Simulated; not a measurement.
**Mg2Ge: the band gap up the ladder of functionals**

An exercise on one series of results from a longer session: the logs are not shown, and one member is left open.

Program: an electronic-structure code. PAW datasets, plane waves. Spin-unpolarised throughout; all numbers are computed.

## The structure to begin with

The cell was relaxed beforehand with r2SCAN.

The symmetry is Fm-3m (No. 225, cubic); a = 6.366 Å in the conventional setting, 21.50 Å³ an atom. Mg has 4 Ge at 2.76 Å; Ge has 8 Mg at 2.76 Å.

Coordinates:

```xyz
3
Lattice="0.0000 3.1831 3.1831 3.1831 0.0000 3.1831 3.1831 3.1831 0.0000" Properties=species:S:1:pos:R:3 pbc="T T T"
Mg    4.7747    4.7747    4.7747
Mg    1.5916    1.5916    1.5916
Ge    0.0000    0.0000    0.0000
```

The first run:

input.yaml

```yaml
crystal:
  lattice:
    - [0.0, 3.1831056354, 3.1831056354]
    - [3.1831056354, 0.0, 3.1831056354]
    - [3.1831056354, 3.1831056354, 0.0]
  atoms:
    - { symbol: Mg, position: [0.75, 0.75, 0.75] }
    - { symbol: Mg, position: [0.25, 0.25, 0.25] }
    - { symbol: Ge, position: [0.0, 0.0, 0.0] }
kpoints:
  mp_grid: { grid: [8, 8, 8] }
  band_path:
    path:
      - [[0.0, 0.0, 0.0], [0.5, 3.851816546041e-35, 0.5], [0.625, 0.25, 0.625]]
      - [[0.375, 0.375, 0.75], [0.0, 0.0, 0.0], [0.5, 0.5, 0.5], [0.5, 0.25, 0.75], [0.5, 3.851816546041e-35, 0.5]]
    npoints: 10
hamiltonian:
  xc: pbe
scf:
  occupations: { method: fermi_dirac, width: 0.02 }
  n_extra_bands: 4
output:
  forces: true
  stress: true
  eigenvalues: true
```

The run is started by

```console
> dft run input.yaml --threads 2 --pin off --max-ram 2211MiB --backend cpu --events-out ev --progress --plain --runs-dir out
```

Steps of the session up to this table: Band structure with PBE; r2SCAN; Single point with HSE06; Single point with PBE+SOC; PBE0 at the same geometry; LDA at the same geometry; Single point with HSE06+SOC.

One of the session's tables, all rows but one given; the rest of the session is left out.

```
    level  gap (eV)
      PBE      0.14
   r2SCAN         ?
    HSE06      0.51
  PBE+SOC      0.08
     PBE0      1.10
      LDA      0.13
HSE06+SOC      0.45
```

**Question.** Estimate the row for r2SCAN.

As computed: gap (eV): 0.44. In the column «gap (eV)» it lies between PBE (0.14) and HSE06+SOC (0.45).

Meshes: PBE 8×8×8, r2SCAN 8×8×8, HSE06 6×6×6, PBE+SOC 8×8×8, PBE0 6×6×6, LDA 8×8×8, HSE06+SOC 4×4×4

What this shows: PBE+SOC gives the least gap, 0.08 eV, and PBE0 the largest, 1.10 eV. PBE reaches 28 % of the HSE06 value, and r2SCAN 86 %. PBE0 lies 0.59 eV above HSE06, which differs from it by screening the long-range exchange.

Caveats from the session: Warnings in the runs' records: stress exchange threshold loose, stress scf threshold loose.

Time and hardware: 7 timed runs behind this (inputs of 3 atoms) took 2.1 to 83 s of wall time each (median 6.3 s), on 2 threads of Intel Xeon 6975P-C (Granite Rapids). For example: PBE band structure, 2.1 s; r2SCAN single point, 2.1 s; LDA single point, 2.2 s; PBE0 single point, 48 s; HSE06 single point, 51 s. Each time covers all that its run computed. The hosts were shared, and the program was a development build.
